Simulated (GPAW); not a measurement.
# CdS (Hawleyite) (F-43m) in GPAW: further runs

The runs below take CdS (Hawleyite) through equation of state, band structure, with r2SCAN, GLLB-SC.

Program: GPAW 26.7.0. These are calculated values, not measurements. Logs are shortened: lines on timing, memory, paths and dates and some standing lists are left out, and cuts for length are marked. The log counts tension as positive stress, the text compression.

### 1 Starting point

Symmetry: F-43m, No. 216, cubic system. Conventional cell: a = 5.833 Å, b = 5.833 Å, c = 5.833 Å, α = 90.00°, β = 90.00°, γ = 90.00°. Cd (site symmetry -43m) has 4 S at 2.53 Å as nearest neighbours. Around S (site symmetry -43m) lie 4 Cd at 2.53 Å.

### 2 Equation of state, r2SCAN

run.py

```python
from ase import Atoms
from ase.eos import EquationOfState
from ase.io import Trajectory
from ase.units import GPa
from gpaw import GPAW, PW

atoms = Atoms(['Cd', 'S'],
              cell=[[0.0, 2.9165, 2.9165],
                    [2.9165, 0.0, 2.9165],
                    [2.9165, 2.9165, 0.0]],
              scaled_positions=[[0.0, 0.0, 0.0],
                                [0.75, 0.75, 0.75]],
              pbc=True)

traj = Trajectory('eos.traj', 'w')
volumes, energies = [], []
for x in [0.94, 0.96, 0.98, 1.0, 1.02, 1.04, 1.06]:
    a = atoms.copy()
    a.set_cell(atoms.cell * x**(1 / 3), scale_atoms=True)
    calc = GPAW(mode=PW(600),
                xc='MGGA_X_R2SCAN+MGGA_C_R2SCAN',
                kpts={'size': (6, 6, 6), 'gamma': True},
                occupations={'name': 'fermi-dirac', 'width': 0.05},
                nbands=18,
                convergence={'density': 1e-05, 'energy': 1e-05},
                maxiter=150,
                txt=f'eos-{x:.2f}.txt')
    a.calc = calc
    energies.append(a.get_potential_energy(force_consistent=True))
    volumes.append(a.get_volume())
    p = -a.get_stress()[:3].mean() / GPa
    calc.write(f'eos-{x:.2f}.gpw')
    traj.write(a)
    print(f'{x:.2f} {volumes[-1]:10.4f} A^3 {energies[-1]:14.6f} eV {p:9.3f} GPa', flush=True)

v0, e0, B = EquationOfState(volumes, energies, eos='birchmurnaghan').fit()
print(f'V0 = {v0:.4f} A^3, E0 = {e0:.6f} eV, B0 = {B / GPa:.2f} GPa')
```

Potentials or basis: GPAW PAW data sets (gpaw-data 1.2.1), pw.

Started as:

```bash
$ OMP_NUM_THREADS=1 python run.py
```

Output:

```text
__  _  _
 | _ |_)|_||  |
 |__||  | ||/\| - 26.7.0

Input parameters:
  mode=PW(ecut=600.0),
  convergence={'density': 1e-05, 'energy': 1e-05},
  kpts=MonkhorstPack(size=(6, 6, 6), gamma=True),
  maxiter=150,
  nbands=18,
  occupations=Occupations(name='fermi-dirac', width=0.05),
  xc=XC(name='MGGA_X_R2SCAN+MGGA_C_R2SCAN')

Diagonalizing LCAO Hamiltonian
Converting LCAO to pw mode

                    S

       Cd

Atoms  # Å, Bohr magnetons
|   | symbol |        x |        y |        z |    initial magnetic moments |
|---|--------|----------|----------|----------|-----------------------------|
| 0 |     Cd | 0.000000 | 0.000000 | 0.000000 | ( 0.0000,  0.0000,  0.0000) |
| 1 |      S | 4.315625 | 4.315625 | 4.315625 | ( 0.0000,  0.0000,  0.0000) |

Unit cell  # Å
| periodic |        x |        y |        z |  lengths |    angles |
|----------|----------|----------|----------|----------|-----------|
|      yes | 0.000000 | 2.877083 | 2.877083 | 4.068810 | 60.000000 |
|      yes | 2.877083 | 0.000000 | 2.877083 | 4.068810 | 60.000000 |
|      yes | 2.877083 | 2.877083 | 0.000000 | 4.068810 | 60.000000 |

Number of symmetries: 24
Symmetry operations  # r_c * U_cc + t_c -> r_c
|    | kind |            matrix            |
|----|------|------------------------------|
|  0 |  E   |  1, 0, 0,  0, 1, 0,  0, 0, 1 |
|  1 |  σ   |  1, 0, 0,  0, 0, 1,  0, 1, 0 |
|  2 |  σ   |  1, 0,-1,  0, 1,-1,  0, 0,-1 |
|  3 |  C3  |  1, 0,-1,  0, 0,-1,  0, 1,-1 |
|  4 |  C3  |  1,-1, 0,  0,-1, 1,  0,-1, 0 |
|  5 |  σ   |  1,-1, 0,  0,-1, 0,  0,-1, 1 |
|  6 |  σ   |  0, 1, 0,  1, 0, 0,  0, 0, 1 |
|  7 |  C3  |  0, 1, 0,  0, 0, 1,  1, 0, 0 |
|  8 |  C2  |  0, 1,-1,  1, 0,-1,  0, 0,-1 |
|  9 |  S4  |  0, 1,-1,  0, 0,-1,  1, 0,-1 |
| 10 |  C3  |  0, 0, 1,  1, 0, 0,  0, 1, 0 |
| 11 |  σ   |  0, 0, 1,  0, 1, 0,  1, 0, 0 |
| 12 |  S4  |  0, 0,-1,  1, 0,-1,  0, 1,-1 |
| 13 |  C3  |  0, 0,-1,  0, 1,-1,  1, 0,-1 |
| 14 |  S4  |  0,-1, 1,  1,-1, 0,  0,-1, 0 |
| 15 |  C2  |  0,-1, 1,  0,-1, 0,  1,-1, 0 |
| 16 |  C3  |  0,-1, 0,  1,-1, 0,  0,-1, 1 |
| 17 |  S4  |  0,-1, 0,  0,-1, 1,  1,-1, 0 |
| 18 |  S4  | -1, 1, 0, -1, 0, 1, -1, 0, 0 |
| 19 |  C3  | -1, 1, 0, -1, 0, 0, -1, 0, 1 |
| 20 |  C3  | -1, 0, 1, -1, 1, 0, -1, 0, 0 |
| 21 |  S4  | -1, 0, 1, -1, 0, 0, -1, 1, 0 |
| 22 |  σ   | -1, 0, 0, -1, 1, 0, -1, 0, 1 |
| 23 |  C2  | -1, 0, 0, -1, 0, 1, -1, 1, 0 |

BZ-sampling:
  Number of BZ points: 216
  Number of IBZ points: 16

  Monkhorst-Pack size: [6, 6, 6]
  Monkhorst-Pack shift: [0.08333333333333333, 0.08333333333333333, 0.08333333333333333]

K-points  # in reciprocal-cell coordinates
|     |                                coordinates |     weight |
|-----|--------------------------------------------|------------|
|   0 | (  0.00000000,   0.00000000,   0.00000000) | 0.00462963 |
|   1 | (  0.16666667,   0.16666667,   0.00000000) | 0.02777778 |
|   2 | (  0.16666667,   0.16666667,   0.16666667) | 0.03703704 |
|   3 | (  0.33333333,   0.16666667,   0.16666667) | 0.05555556 |
|   4 | (  0.33333333,   0.33333333,  -0.33333333) | 0.05555556 |
|   5 | (  0.33333333,   0.33333333,   0.00000000) | 0.02777778 |
|   6 | (  0.33333333,   0.33333333,   0.16666667) | 0.11111111 |
|   7 | (  0.33333333,   0.33333333,   0.33333333) | 0.03703704 |
|   8 | (  0.50000000,   0.33333333,  -0.33333333) | 0.11111111 |
|   9 | (  0.50000000,   0.33333333,  -0.16666667) | 0.05555556 |
| ... |                                            |            |
|  15 | (  0.50000000,   0.50000000,   0.50000000) | 0.01851852 |

Plane wave coefficients: 1639
Cutoff: 600.0 eV

Spin-components: 1 (collinear spins)
Bands:           18
Projectors:      11
Spin-degeneracy: 2
Datatype:        complex128

Parallelization:
  kpt:    1
  domain: 1
  band:   1

Density:
  Valence electrons: 18.0
  Components: 1
  Grid points: [24 24 24]
  Charge: 0.0  # |e|

Potential:
  Grid points: [24 24 24]

species:
  Cd:
    name:    Cadmium
    Z:       48.0
    valence: 12
    core:    36
    charge:  0.0  # [|e|]
    compensation charges:
      type: gauss
      rc: 0.38  # [Å]
      lmax: 2
    cutoffs:
      filter: 2.12  # [Å]
      core: 2.62  # [Å]
    projectors
    | kind |    occ | energy [eV] | rcut [Å] |
    |------|--------|-------------|----------|
    |   5s |  2.000 |      -5.655 |    1.191 |
    |   5p |  0.000 |      -1.186 |    1.228 |
    |   4d | 10.000 |     -11.739 |    1.164 |
    |    s |        |      21.556 |    1.191 |
    |    p |        |      26.026 |    1.228 |
    |    d |        |      15.473 |    1.164 |

    Using partial waves for Cd as LCAO basis

  S:
    name:    Sulfur
    Z:       16.0
    valence: 6
    core:    10
    charge:  0.0  # [|e|]
    compensation charges:
      type: gauss
      rc: 0.24  # [Å]
      lmax: 2
    cutoffs:
      filter: 1.77  # [Å]
      core: 1.66  # [Å]
    projectors
    | kind |    occ | energy [eV] | rcut [Å] |
    |------|--------|-------------|----------|
    |   3s |  2.000 |     -17.254 |    0.974 |
    |   3p |  4.000 |      -7.008 |    0.979 |
    |    s |        |       9.957 |    0.974 |
    |    p |        |      20.203 |    0.979 |
    |    d |        |       0.000 |    0.900 |

    Using partial waves for S as LCAO basis

Reference energy: -163030.738234  # eV

eigensolver:
  PPCG
  Converge bands: occupied
  niter=2

density mixing:
  MSR1-Mixer
  Pratt-step length: 0.05
  Maximum mixing coefficient: 0.75
  Old densities: 10
  SVD Regularization: 0.005
  Good broyden scale: 1.0
  Trust region scale: 1.0
  Backstep threshold: 4.0
  History deletion threshold: 6.0
  Fourier metric: weight=20.0, sigma=0.015

occupation numbers:
  Fermi-Dirac:
    width: 0.0500  # eV

poisson solver:
  ecut: 4800.0  # eV

xc functional:
  name: MGGA_X_R2SCAN+MGGA_C_R2SCAN with 2 nearest neighbor stencil

convergence criteria:
- Maximum integral of absolute [dens]ity change: 1e-05 electrons / valence electron
- Maximum [total energy] change in last 3 cyles: 1e-05 eV / valence electron
- Maximum integral of absolute [eigenst]ate change: 4e-08 eV^2 / valence electron
maximum number of iterations: 150

SCF iterations
|iter     | |      energy | eigst |  dens |
|---------|-|-------------|-------|-------|
|iter:   1| |  -27.048939 | -0.29 |       |
|iter:   2| |  -24.542164 | -1.24 | -1.18 |
|iter:   3| |  -43.583060 | -0.39 | -1.15 |
|iter:   4| |  -24.978057 | -0.28 | -0.28 |
|iter:   5| |  -24.324170 | -1.69 | -1.09 |
|iter:   6| |  -24.292606 | -2.63 | -1.73 |
|iter:   7| |  -24.295246 | -3.76 | -2.08 |
|iter:   8| |  -24.295241 | -5.55 | -3.08 |
|iter:   9| |  -24.295247c| -6.33 | -3.66 |
|iter:  10| |  -24.295247c| -7.97c| -4.64 |
|iter:  11| |  -24.295247c| -8.17c| -5.28c|

Converged in 11 steps
Energy contributions relative to reference atoms: (reference = -163030.738234)

Energy contributions:
  Kinetic:          28.385887
  Coulomb:         -24.987690
  Zero:             -0.041159
  External:          0.000000
  Xc:              -27.652285
  Entropy:          -0.000000
  Spinorbit:         0.000000
  ----------------------------
  Free energy:     -24.295247
  Extrapolated:    -24.295247

dipole moment: (-16.072143, -16.072143, -16.072143)  # |e|*Ang

Fermi level: 4.656
Eigenvalues  # (at kpt = [0.000, 0.000, 0.000])
| band index |      eig [eV] | occ [0-2] |
|------------|---------------|-----------|
|          0 |        -9.366 |     2.000 |
|          1 |        -4.311 |     2.000 |
|          2 |        -4.311 |     2.000 |
|          3 |        -4.311 |     2.000 |
|          4 |        -3.719 |     2.000 |
|          5 |        -3.719 |     2.000 |
[... 10 lines left out ...]
|         16 |        17.767 |     0.000 |
|         17 |        17.767 |     0.000 |

Gap: 1.647 eV
Transition (v -> c):
  (s=0, k=0, n=8, [0.00, 0.00, 0.00]) -> (s=0, k=0, n=9, [0.00, 0.00, 0.00])
No difference between direct/indirect transitions

Stress tensor  # eV/Ang^3
|         x |         y |         z |
|-----------|-----------|-----------|
| -0.027207 | -0.000000 | -0.000000 |
| -0.000000 | -0.027207 |  0.000000 |
| -0.000000 |  0.000000 | -0.027207 |

# Writing to eos-0.96.gpw (mode='')
```

stdout:

```text
0.94    46.6384 A^3     -24.262542 eV     6.122 GPa
0.96    47.6307 A^3     -24.295247 eV     4.359 GPa
0.98    48.6230 A^3     -24.317653 eV     2.778 GPa
1.00    49.6153 A^3     -24.330775 eV     1.359 GPa
1.02    50.6076 A^3     -24.335488 eV     0.084 GPa
1.04    51.5999 A^3     -24.332774 eV    -1.059 GPa
1.06    52.5923 A^3     -24.323335 eV    -2.086 GPa
V0 = 50.7256 A^3, E0 = -24.335559 eV, B0 = 60.94 GPa
```

It took 3.4 min on 1 thread of AMD EPYC 7B13 (Zen 3), shared host; peak memory 0.82 GiB.

What came out:

- Equilibrium volume: 25.36 Å³/atom (rough: see the caveat)
- Bulk modulus: 61 GPa (rough)

Energy against volume, from the lowest point:
```csv
volume (Å³/atom),energy (meV/atom)
23.319,36.47
23.815,20.12
24.312,8.92
24.808,2.36
25.304,0.00
25.800,1.36
26.296,6.08
```

Caveat: the PAW data sets were made with another functional, which shifts forces and pressure a little.

[end of part 1 of 2]
